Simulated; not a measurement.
Runs of the program on AlAu2. The structure is tetragonal, space group I4/mmm (No. 139). The conventional cell has a = 3.343 Å, b = 3.343 Å, c = 8.798 Å, α = 90.00°, β = 90.00°, γ = 90.00°. Au (site symmetry 4mm) is surrounded by 5 Al at 2.73 to 3.02 Å and 5 Au at 2.75 to 2.88 Å. Al (site symmetry 4/mmm) is surrounded by 10 Au at 2.73 to 3.02 Å. The cell comes from a database or a generator and needn't be the stable form of this composition.

| task | level | potentials or basis | spin | k mesh | cutoff (eV) | basis error allowed | pressure (GPa) | largest force (eV/Å) |
| --- | --- | --- | --- | --- | --- | --- | --- | --- |
| band structure | PBEsol | all-electron LAPW, scalar-relativistic | off | 11 × 11 × 11 | 257 | 0.002 eV/atom | -2.3 | 0.06 |
| band structure | PBEsol | all-electron LAPW, non-relativistic | off | 11 × 11 × 11 | 258 | 0.002 eV/atom | 18.4 | (b) |
| band structure | PBEsol | all-electron LAPW, relativistic spinors | SOC, no magnetisation | 8 × 8 × 8 | 257 | 0.002 eV/atom | -3.4 | (a) |
| band structure | PBEsol | all-electron LAPW, inner shells corrected to Dirac's equation | off | 11 × 11 × 11 | 257 | 0.002 eV/atom | -2.2 | 0.06 |
| band structure | PBEsol | all-electron LAPW, scalar-relativistic | off | 8 × 8 × 8 | 257 | 0.002 eV/atom | -2.3 | 0.06 |
| band structure | r2SCAN | all-electron LAPW, scalar-relativistic | off | 11 × 11 × 11 | 257 | 0.002 eV/atom | 0.0 | 0.01 |
| single point | PBEsol | all-electron LAPW, scalar-relativistic | off | 11 × 11 × 11 | 277 | 0.001 eV/atom | -2.3 | 0.06 |

Alike in all rows: cell as given; smearing fermi-dirac 0.05 eV.

**Question.** Estimate the missing entries.

**Answer.** (a) 0.04; (b) 0.55.

Caveats: the k mesh is thin for a metal, which can move the energy by tens of meV per atom (some runs); relativity is left out, which matters for the heavier elements (some runs).

Not every run made on this cell is shown here.

Wall time of the runs with 3 atoms in the input: PBEsol band structure (4 runs), 32 to 51 s each; r2SCAN band structure, 56 s; PBEsol single point, 58 s; PBEsol band structure with spin-orbit coupling, 6.1 min. They ran on 2 threads of AMD EPYC 7R13 (Zen 3) or Arm Neoverse V2. Launch command: `dft run input.yaml --threads 2 --pin off --max-ram 8192MiB --backend cpu --events-out ev --progress --plain --runs-dir out`. Each time covers all that its run computed. The hosts were shared, and the program was a development build.
